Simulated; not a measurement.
## Structure relaxation of Ta₂GaC

Level of theory: DFT PBE, scalar-relativistic, plane waves, PAW. Cutoff 420 eV, Γ-centred k mesh, Gaussian smearing, no spin polarisation in the final step.

The start is a database structure of Ta₂GaC, space group P6_3/mmc (No. 194).

```yaml
crystal:
  lattice:
    - [3.11135, 0.00000, 0.00000]
    - [-1.55567, 2.69451, 0.00000]
    - [0.00000, 0.00000, 13.56342]
  atoms:
    - { symbol: Ta, position: [0.33333, 0.66667, 0.59060] }
    - { symbol: Ta, position: [0.66667, 0.33333, 0.40940] }
    - { symbol: Ta, position: [0.66667, 0.33333, 0.09060] }
    - { symbol: Ta, position: [0.33333, 0.66667, 0.90940] }
    - { symbol: Ga, position: [0.33333, 0.66667, 0.25000] }
    - { symbol: Ga, position: [0.66667, 0.33333, 0.75000] }
    - { symbol: C, position: [0.00000, 0.00000, 0.00000] }
    - { symbol: C, position: [0.00000, 0.00000, 0.50000] }
```

Steps on the 6×6×2 mesh (8 atoms). 4 of 5 steps are shown, and the free energy counts from the last. Trial steps that were taken back and renewals of the plane-wave basis can be among the rows.

```json
{"step": "1", "ΔF (meV/atom)": "3.2", "V (Å³/atom)": "14.21", "P (GPa)": "2.59", "largest force component (eV/Å)": "0.423"}
{"step": "2", "ΔF (meV/atom)": "4.9", "V (Å³/atom)": "14.34", "P (GPa)": "-0.97", "largest force component (eV/Å)": "0.513"}
{"step": "3", "ΔF (meV/atom)": "0.2", "V (Å³/atom)": "14.37", "P (GPa)": "-0.42", "largest force component (eV/Å)": "0.045"}
{"step": "5", "ΔF (meV/atom)": "0.0", "V (Å³/atom)": "14.33", "P (GPa)": "0.12", "largest force component (eV/Å)": "0.023"}
```

Steps on the 12×12×4 mesh (8 atoms). 4 of 6 steps are shown, and the free energy counts from the last.

| step | ΔF (meV/atom) | V (Å³/atom) | P (GPa) | largest force component (eV/Å) |
| --- | --- | --- | --- | --- |
| 1 | 2.2 | 14.33 | 0.28 | 0.344 |
| 2 | 4.9 | 14.64 | -1.90 | 0.448 |
| 3 | 0.1 | 14.40 | 0.09 | 0.033 |
| 6 | 0.0 | 14.41 | 0.00 | 0.000 |

A final relaxation ran on a 12×12×4 mesh. The relaxed crystal, P6_3/mmc (No. 194):

Space group P6_3/mmc (No. 194). a = 3.124 Å, b = 3.124 Å, c = 13.633 Å, α = 90.00°, β = 90.00°, γ = 120.00°
```csv
atom,site,symmetry,x,y,z
Ta,4f,3m.,0.3333,0.6667,0.5902
Ga,2c,-6m2,0.3333,0.6667,0.2500
C,2a,-3m.,0.0000,0.0000,0.0000
```

| Property | Result |
| --- | --- |
| Volume per atom | 14.41 Å³ |
| Density | 12.78 g/cm³ |
| Energy over the elements | -0.53 eV/atom |
| Gap on the 12×12×4 mesh | 0 eV (a metal) |

The zero of energy is the elements' standard structures at the same level; no fitted shifts are applied.

The final run used a 12×12×4 mesh on its 8-atom cell and 0.10 eV smearing. The k mesh leaves about 4 meV/atom of noise in metals. Spin–orbit coupling is left out.

A structure relaxed within its symmetry needn't be a true minimum.

Cost: 3 runs of about 2.2 core-minutes in all, on Arm Neoverse V2 (shared hosts).